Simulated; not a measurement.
# SrAlSi (P-6m2): further runs

Aim: see how the results for SrAlSi move with the level of theory and the settings. Levels: RPBE, PBE. Tasks: single point.

Everything below comes from runs of the program. Logs are shortened: lines on timing, memory, paths and dates and some standing lists are left out, and cuts for length are marked.

## Step 1: Starting point

Symmetry: P-6m2, No. 187, hexagonal system. The conventional cell has a = 4.250 Å, b = 4.250 Å, c = 4.779 Å, α = 90.00°, β = 90.00°, γ = 120.00°. Sr (site symmetry -6m2) is surrounded by 6 Si at 3.43 Å and 6 Al at 3.43 Å. Around Si (site symmetry -6m2) lie 3 Al at 2.45 Å. Al (site symmetry -6m2) has 3 Si at 2.45 Å as nearest neighbours.

Measurements of this composition are mostly on another form, of space group No. 191.

## Step 2: Single point, RPBE

Input file input.yaml:

```yaml
crystal:
  lattice:
    - [4.2497802178, 0.0, 0.0]
    - [-2.1248901089, 3.6804176291, 0.0]
    - [0.0, 0.0, 4.77949609]
  atoms:
    - { symbol: Sr, position: [0.0, 0.0, 0.0] }
    - { symbol: Si, position: [0.3333333333, 0.6666666667, 0.5] }
    - { symbol: Al, position: [0.6666666667, 0.3333333333, 0.5] }
hamiltonian:
  xc: rpbe
  pseudopotentials: { kind: paw }
kpoints:
  mp_grid: { grid: [7, 7, 6] }
scf:
  occupations: { method: gaussian, width: 0.05 }
output:
  forces: true
  stress: true
  eigenvalues: true
```

Potentials or basis: built-in PAW.

The run is started by

```sh
$ dft run input.yaml --threads 2 --pin off --max-ram 5632MiB --backend cpu --events-out ev --progress --plain --runs-dir out
```

The program printed:

```text
Warning: RAYON_NUM_THREADS=2 ignored (pool sized by the plan → 2); use --threads N
Engine: dft, aarch64-unknown-linux-gnu
Pseudopotentials: kind: paw
Pseudopotential: Sr, paw, valence charge 10, recommended cutoff 420 eV (normal), Sr.paw
Pseudopotential: Si, paw, valence charge 4, recommended cutoff 420 eV (normal), Si.paw
Pseudopotential: Al, paw, valence charge 3, recommended cutoff 420 eV (normal), Al.paw
Functional definition: RPBE
  parameter kappa = 0.804
  parameter beta = 0.06672455060314922
  exchange = rpbe_x(kappa = kappa, mu = beta*pi^2/3)
  correlation = pbe_c(beta = beta)
Crystal: 3 atoms, lattice volume = 74.756 Å³
Basis set: ecut = 420 eV, 1473 PW (Γ), exchange–correlation on 60×60×64 points (8 copies of the dense FFT grid, shifted against one another)
Bands: 13, of which v1, the nominal top of the filled ones, is band 9 counted from 1 (8 counted from 0)
Symmetry: 12 space group operations
Space group: P-6m2 (ITA 187), of the structure as read, at distance tolerance 4.2e-5 Å
k-points: 32 of 294 (time reversal used)
Non-local potential: Sr, projectors of the file, l = 0: 3, l = 1: 2, l = 2: 2
Non-local potential: Si, projectors of the file, l = 0: 2, l = 1: 2, l = 2: 2
Non-local potential: Al, projectors of the file, l = 0: 2, l = 1: 2, l = 2: 1
PAW form: soft (Blöchl's): semilocal exchange-correlation on the pseudo side does not see the compensation charge
PAW frozen core: Sr, regenerated for the run's functional, and the local potential with it (the file was generated under x = pbe(κ = 0.804, μ = 0.2195149727645171), c = pbe(β = 0.06672455060314922))
PAW frozen core: Si, regenerated for the run's functional, and the local potential with it (the file was generated under x = pbe(κ = 0.804, μ = 0.2195149727645171), c = pbe(β = 0.06672455060314922))
PAW frozen core: Al, regenerated for the run's functional, and the local potential with it (the file was generated under x = pbe(κ = 0.804, μ = 0.2195149727645171), c = pbe(β = 0.06672455060314922))
PAW one-centre angular grid: Sr, 110 points (default); XC on 64 Gauss nodes
PAW one-centre angular grid: Si, 110 points (default); XC on 64 Gauss nodes
PAW one-centre angular grid: Al, 110 points (default); XC on 64 Gauss nodes
Initial density: superposition of atomic densities (neutral atoms: chi_scale 0, normalization atom), corrected by the library's trained network
Initial wavefunctions: pseudopotential atomic-orbital guess
Functional: x = rpbe, c = pbe(β = 0.06672455060314922)
SCF iter   1: F=—  HF=-4731.491718 eV  |F-HF|=—  |Δ(HF+E_count)|=         —  Δρ=3.04e-3  dr2=1.76e-2  ethr=1.77e-3  ⟨swp⟩=7.3  Hψ=3204  notcnv=0
preconditioner: auto → none  [insulator: Δε(μ)=0.117 eV  Ē_g=6.656 eV  σ=0.050 eV  W_gap=0.82  n_scr=8 (ndim 8)  ℏωp=12.9 eV  f_vac=0.000  D(μ)=0.64/eV (n_scr^D=0)  ε∞_Penn≈4.7]
SCF iter   2: F=—  HF=-4731.487717 eV  |F-HF|=—  |Δ(HF+E_count)|=   4.00e-3  Δρ=1.10e-3  dr2=8.74e-4  ethr=1.04e-4  ⟨swp⟩=2.4  Hψ=953  notcnv=0  defer=13
SCF iter   3: F=—  HF=-4731.487955 eV  |F-HF|=—  |Δ(HF+E_count)|=   2.38e-4  Δρ=5.57e-4  dr2=1.88e-4  ethr=5.14e-6  ⟨swp⟩=2.8  Hψ=643  notcnv=0  defer=13
SCF iter   4: F=—  HF=-4731.488078 eV  |F-HF|=—  |Δ(HF+E_count)|=   1.23e-4  Δρ=2.09e-4  dr2=3.59e-5  ethr=1.10e-6  ⟨swp⟩=2.4  Hψ=571  notcnv=0  defer=13
SCF iter   5: F=—  HF=-4731.488077 eV  |F-HF|=—  |Δ(HF+E_count)|=   9.10e-7  Δρ=3.96e-5  dr2=1.44e-6  ethr=2.11e-7  ⟨swp⟩=2.1  Hψ=520  notcnv=0  defer=13
SCF iter   6: F=-4731.488078 eV  HF=-4731.488078 eV  |F-HF|=1.67e-8  |Δ(HF+E_count)|=   7.10e-7  Δρ=6.75e-6  dr2=5.90e-8  ethr=5.88e-10  ⟨swp⟩=6.6  Hψ=2392  notcnv=0
SCF 1 converged in 6 iterations: F = -4731.488078 eV  dr2 = 5.90e-8
SCF converged after 6 iterations
Free energy (F): -4731.488078 eV
Harris-Foulkes:  -4731.488078 eV  (|F-HF|=1.67e-8)
Internal energy: -4731.487156 eV  (E = F + TS)
E sigma→0 (E₀):  -4731.487617 eV
Entropy (-TS):   -0.000922 eV (-0.307 meV/atom)
Fermi energy:    7.373591 eV
--- Per-component energies (eV) ---
  E_band       = -86.108693
  E_kinetic    = 307.422890
  E_local      = -702.021093  (includes V_loc(G=0)·N_el)
  E_nonlocal   = 236.122415
  E_hartree    = 177.404607
  E_xc         = -268.402232
  E_vxc        = -236.890919  (∫ρ·V_xc dr)
  E_paw        = -3686.697547  (= ΣΔE_a)
  E_vpaw       = -45.549533  (= ΣTr[D̂ρ^β])
  E_aug_tail   = 0.000004  (compensation charges beyond the density's cutoff)
  E_ewald      = -795.208076
  E_core_change = -0.108124  (= ΣΔE_core)
  E_smearing   = -0.000922  (= −TS)
  E_closure    = -0.000000  (closes the sum)
  Σ components = -4731.488078   (vs F -4731.488078, Δ=0.00e0)
--- Forces (eV/Å), atoms counted from 1 ---
  atom   1  Sr    -0.00000000    -0.00000000     0.00000000
  atom   2  Si     0.00000000    -0.00000000     0.00000000
  atom   3  Al     0.00000000     0.00000000     0.00000000
  max |Σ_I F_I| component: 1.02e-16 eV/Å
--- Stress (GPa, compression-positive) ---
        2.071711       0.000000       0.000000
        0.000000       2.071711       0.000000
        0.000000       0.000000       1.320598
  P = ⅓ Tr σ = 1.8213 GPa (18.213 kbar)
--- Band table (eV; the first three rows and the last of 32) ---
  k-point 0: bands = ["-28.0163", "-10.1182", "-9.9723", "-9.9723", "-2.3516", "5.5770", "6.0204", "6.0204", "7.0174", "8.3157", "9.7833", "9.7833", "11.6456"]
  k-point 1: bands = ["-28.0159", "-10.1391", "-9.9711", "-9.9711", "-2.2271", "4.6601", "6.0930", "6.0930", "7.9966", "8.5102", "9.3359", "9.3359", "11.2795"]
  k-point 2: bands = ["-28.0152", "-10.1801", "-9.9688", "-9.9688", "-1.9530", "3.6176", "6.2542", "6.2542", "8.6491", "8.8325", "8.8325", "9.6550", "10.3638"]
  k-point 31: bands = ["-28.0031", "-10.1330", "-10.1145", "-10.0668", "-0.4292", "1.7118", "3.9742", "5.5667", "6.5600", "9.8139", "10.9192", "11.4890", "12.2926"]
```

Wall time 2 s (2 threads of Arm Neoverse V2, shared host); peak memory 0.33 GiB.

What came out:

* Free energy: -4731.4881 eV
* Pressure: 1.8 GPa
* Band gap on the k mesh: none (metal or under the smearing width)

Caveat: the PAW data sets come from PBE, with cores solved anew for the run's functional, which leaves a small shift of forces and pressure.

## Step 3: Single point, PBE

input.yaml, as its differences from that of step 2:

```diff
@@ -10,3 +10,3 @@
 hamiltonian:
-  xc: rpbe
+  xc: pbe
   pseudopotentials: { kind: paw }
@@ -15,3 +15,3 @@
 scf:
-  occupations: { method: gaussian, width: 0.05 }
+  occupations: { method: gaussian, width: 0.1 }
 output:
```

Potentials or basis: built-in PAW.

The run is started by

```sh
$ dft run input.yaml --threads 2 --pin off --max-ram 5632MiB --backend cpu --events-out ev --progress --plain --runs-dir out
```

The program printed:

```text
Warning: RAYON_NUM_THREADS=2 ignored (pool sized by the plan → 2); use --threads N
[... 5 set-up lines as earlier in the session ...]
Functional definition: PBE
[... 2 set-up lines as earlier in the session ...]
  exchange = pbe_x(kappa = kappa, mu = beta*pi^2/3)
[... 1 set-up line as earlier in the session ...]
Crystal: 3 atoms, lattice volume = 74.756 Å³
Basis set: ecut = 420 eV, 1473 PW (Γ), exchange–correlation on 60×60×64 points (8 copies of the dense FFT grid, shifted against one another)
Bands: 13, of which v1, the nominal top of the filled ones, is band 9 counted from 1 (8 counted from 0)
[... 2 set-up lines as earlier in the session ...]
k-points: 32 of 294 (time reversal used)
[... 9 set-up lines as earlier in the session ...]
Functional: x = pbe(κ = 0.804, μ = 0.2195149727645171), c = pbe(β = 0.06672455060314922)
SCF iter   1: F=—  HF=-4718.743652 eV  |F-HF|=—  |Δ(HF+E_count)|=         —  Δρ=2.95e-3  dr2=1.78e-2  ethr=1.77e-3  ⟨swp⟩=6.9  Hψ=3126  notcnv=0
preconditioner: auto → none  [insulator: Δε(μ)=0.119 eV  Ē_g=6.629 eV  σ=0.100 eV  W_gap=0.58  n_scr=8 (ndim 8)  ℏωp=12.9 eV  f_vac=0.000  D(μ)=0.74/eV (n_scr^D=2)  ε∞_Penn≈4.8]
SCF iter   2: F=—  HF=-4718.739264 eV  |F-HF|=—  |Δ(HF+E_count)|=   4.39e-3  Δρ=1.02e-3  dr2=9.60e-4  ethr=1.05e-4  ⟨swp⟩=2.2  Hψ=819  notcnv=0  defer=1
SCF iter   3: F=—  HF=-4718.739313 eV  |F-HF|=—  |Δ(HF+E_count)|=   4.87e-5  Δρ=4.84e-4  dr2=2.00e-4  ethr=5.65e-6  ⟨swp⟩=2.2  Hψ=547  notcnv=0  defer=1
SCF iter   4: F=—  HF=-4718.739364 eV  |F-HF|=—  |Δ(HF+E_count)|=   5.07e-5  Δρ=2.13e-4  dr2=4.34e-5  ethr=1.18e-6  ⟨swp⟩=1.0  Hψ=405  notcnv=0  defer=1
SCF iter   5: F=—  HF=-4718.739354 eV  |F-HF|=—  |Δ(HF+E_count)|=   9.41e-6  Δρ=5.01e-5  dr2=2.15e-6  ethr=2.55e-7  ⟨swp⟩=2.0  Hψ=544  notcnv=0  defer=1
SCF iter   6: F=-4718.739355 eV  HF=-4718.739355 eV  |F-HF|=4.68e-10  |Δ(HF+E_count)|=   4.65e-7  Δρ=9.61e-6  dr2=6.67e-8  ethr=5.88e-10  ⟨swp⟩=6.6  Hψ=2643  notcnv=0
SCF 1 converged in 6 iterations: F = -4718.739355 eV  dr2 = 6.67e-8
SCF converged after 6 iterations
Free energy (F): -4718.739355 eV
Harris-Foulkes:  -4718.739355 eV  (|F-HF|=4.68e-10)
Internal energy: -4718.735248 eV  (E = F + TS)
E sigma→0 (E₀):  -4718.737301 eV
Entropy (-TS):   -0.004107 eV (-1.369 meV/atom)
Fermi energy:    7.254987 eV
--- Per-component energies (eV) ---
  E_band       = -87.489101
  E_kinetic    = 307.200155
  E_local      = -703.590118  (includes V_loc(G=0)·N_el)
  E_nonlocal   = 238.030128
  E_hartree    = 177.320415
  E_xc         = -267.616813
  E_vxc        = -236.966674  (∫ρ·V_xc dr)
  E_paw        = -3674.870941  (= ΣΔE_a)
  E_vpaw       = -46.802437  (= ΣTr[D̂ρ^β])
  E_aug_tail   = 0.000003  (compensation charges beyond the density's cutoff)
  E_ewald      = -795.208076
  E_smearing   = -0.004107  (= −TS)
  E_closure    = -0.000000  (closes the sum)
  Σ components = -4718.739355   (vs F -4718.739355, Δ=0.00e0)
--- Forces (eV/Å), atoms counted from 1 ---
  atom   1  Sr     0.00000000    -0.00000000     0.00000000
  atom   2  Si     0.00000000    -0.00000000     0.00000000
  atom   3  Al     0.00000000     0.00000000     0.00000000
  max |Σ_I F_I| component: 5.55e-17 eV/Å
--- Stress (GPa, compression-positive) ---
        0.544287       0.000000       0.000000
        0.000000       0.544287       0.000000
        0.000000       0.000000      -0.186459
  P = ⅓ Tr σ = 0.3007 GPa (3.007 kbar)
--- Band table (eV; the first three rows and the last of 32) ---
  k-point 0: bands = ["-28.0796", "-10.1842", "-10.0346", "-10.0346", "-2.4522", "5.5010", "5.9311", "5.9311", "6.8750", "8.1578", "9.6904", "9.6904", "11.5035"]
  k-point 1: bands = ["-28.0792", "-10.2055", "-10.0335", "-10.0335", "-2.3265", "4.5644", "6.0047", "6.0047", "7.8640", "8.3549", "9.2325", "9.2325", "11.1368"]
  k-point 2: bands = ["-28.0785", "-10.2473", "-10.0311", "-10.0311", "-2.0494", "3.5140", "6.1685", "6.1685", "8.4867", "8.7232", "8.7232", "9.5171", "10.2255"]
  k-point 31: bands = ["-28.0662", "-10.1995", "-10.1796", "-10.1310", "-0.5295", "1.6053", "3.8942", "5.4774", "6.4661", "9.6659", "10.7822", "11.3797", "12.1360"]
```

It took 1.9 s on 2 threads of Arm Neoverse V2, shared host; peak memory 0.33 GiB.

Results:

| Item | Value |
| --- | --- |
| Free energy | -4718.7394 eV |
| Pressure | 0.3 GPa |
| Band gap on the k mesh | none (metal or under the smearing width) |

Stress tensor (GPa, compression positive):
```
 0.54  0.00  0.00
 0.00  0.54  0.00
 0.00  0.00 -0.19
```

Levels at points of the mesh, in eV from the Fermi level:
```csv
k point,band 6,band 7,band 8,band 9,band 10,band 11
"(0.00, 0.00, 0.00)",-1.75,-1.32,-1.32,-0.38,0.90,2.44
"(0.00, 0.00, -0.50)",-4.16,-0.99,-0.99,1.30,1.30,1.44
```
